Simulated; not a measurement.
## A series in displacement on GaP

Results calculated with an electronic-structure code, not measured. All atoms of one element of a crystal moved along a line, all else fixed, by plane-wave density functional theory with PAW datasets, free energies less that of the undisturbed cell, pressure positive in compression; scalar-relativistic.

The cell before atoms are moved (space group P6_3mc, No. 186):
```
GaP
1.0
      3.8417     0.0000     0.0000
     -1.9209     3.3270     0.0000
      0.0000     0.0000     6.3329
Ga P
2 2
Direct
  0.66670 0.33330 0.50010
  0.33330 0.66670 0.00010
  0.66670 0.33330 0.87390
  0.33330 0.66670 0.37390
```

Settings of every row: functional PBE; dispersion none; spin none; wave cutoff 420 eV; k mesh 9x9x4; occupations gaussian; smearing width 0.05 eV; k shift 0x0x0; start as given; moved element Ga; direction 0, 0, 1 Cartesian unit vector.

Limits: odd k mesh can miss points on the zone edge; reference crystal is not relaxed; the cell comes from a prototype or a list of computed structures and needn't be the stable phase.

| row | displacement (Å) | force along direction (eV/Å summed over the moved atoms) | energy change (eV a cell) | pressure (GPa) |
| --- | --- | --- | --- | --- |
| 1 | -0.1 | 1.6636 | 0.0889 | 2.935 |
| 2 | -0.075 | ? | ? | ? |
| 3 | -0.05 | 0.916 | 0.0237 | 2.647 |
| 4 | 0 | 0.0058 | 0 | 2.497 |
| 5 | 0.025 | -0.5134 | 0.0063 | 2.485 |
| 6 | 0.075 | -1.6878 | 0.0605 | 2.611 |
| 7 | 0.1 | -2.3468 | 0.1108 | 2.759 |

Question: what force along direction should row 2 give?

Worked fit of force along direction. Take t = displacement, in Å. The shown rows have t = -0.1, -0.05, 0, 0.025, 0.075, 0.1. Least squares give force along direction = 0.00625 − 20.0249 × t − 34.744 × t² eV/Å summed over the moved atoms; a straight line predicts inner rows, each left out in turn, worse (root mean square 0.14 against 0.0047 eV/Å summed over the moved atoms). The rows lie off it by 0.0023, -0.0046, -0.0005, 0.0027, 0.0033, -0.0031 (root mean square 0.003 eV/Å summed over the moved atoms), a smooth pattern that one more power would take up: the form is only approximate. The withheld row has t = -0.075, so the fit gives 0.00625 − 20.0249 × (-0.075) − 34.744 × (-0.075)² = 1.3127 eV/Å summed over the moved atoms.

The calculation gave 1.3096 eV/Å summed over the moved atoms. The fit lies 0.0031 eV/Å summed over the moved atoms (0.077 % of the column's range) above it; its largest miss of a shown row is 0.0046 eV/Å summed over the moved atoms.

The other values of row 2: energy change 0.0516 eV a cell; pressure 2.776 GPa.
